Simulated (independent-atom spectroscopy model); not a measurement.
**Ion backscattering of NdRu₂**

Material: NdRu₂, density 10.425 g/cm³ (from a cell in the Crystallography Open Database). Calculated for a thin film: kinematic factor at the mean atomic weight, Rutherford cross section in the laboratory frame with L'Ecuyer screening, area = atoms × cross section. Energy loss, isotope splitting and nuclear resonances are left out, resolution is ideal, and atoms about as light as the ion give no peak.

Conditions: 2 MeV ⁴He ions, scattering angle 120°.

```tsv
energy (keV)	assignment	relative intensity	kinematic factor	cross section (b/sr)
1776	Ru	100.0	0.8879	4.42
1840	Nd	92.7	0.9201	8.19
```
